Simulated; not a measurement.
## RbGe, space group Fm-3m: an SCF with error handling

Computed with the program's Python interface.

The script, `robust_rbge.py`:
```python
"""Stop the SCF of RbGe from a callback once the residual is small."""

import dft as az

system = (
    az.Lattice.of([0.0, 3.59307, 3.59307], [3.59307, 0.0, 3.59307], [3.59307, 3.59307, 0.0])
    .atom("Rb", [0.0, 0.0, 0.0])
    .atom("Ge", [0.5, 0.5, 0.5])
)

calculation = system.calculation().functional("r2SCAN").pseudopotentials("paw").kpoints(6).occupations("cold")

token = az.CancelToken()


def watch(event):
    if event["event"] == "scf_iter":
        row = event["data"]
        print(f"iteration {row['iter']:2d}  Harris-Foulkes {row['harris_foulkes_ev']:.5f} eV  residual {row['dr2_ev']:.2e} eV")
        if row["dr2_ev"] < 1e-3:
            token.cancel()


try:
    calculation.session().plan().execute(on_event=watch, cancel=token)
    print("finished before the stop was seen")
except az.CancelledError:
    print("stopped by the token")
```

```console
$ python robust_rbge.py
DeckWarning: basis.ecutwfc = 500 eV, auto-derived from the records' recommended cutoffs: set by Rb (their level for a meta-GGA)
iteration  1  Harris-Foulkes -7578.96470 eV  residual 5.42e-03 eV
iteration  2  Harris-Foulkes -7578.96726 eV  residual 3.11e-03 eV
iteration  3  Harris-Foulkes -7578.96733 eV  residual 1.38e-03 eV
iteration  4  Harris-Foulkes -7578.96732 eV  residual 5.97e-05 eV
stopped by the token
```
(Warnings from the package without file and line.)

Caveats:
- Absolute energies stand on the zero of these potentials, so only differences at equal settings mean something. A total without «per atom» is that of the cell as typed.
- This cell is a computed structure, which may not be the phase found in nature.
- Wall time of the script: 2.8 s on 1 thread of Arm Neoverse V1 (shared host), peak memory 0.54 GiB.

(Lines on the test bed's own set-up are left out of the output.)
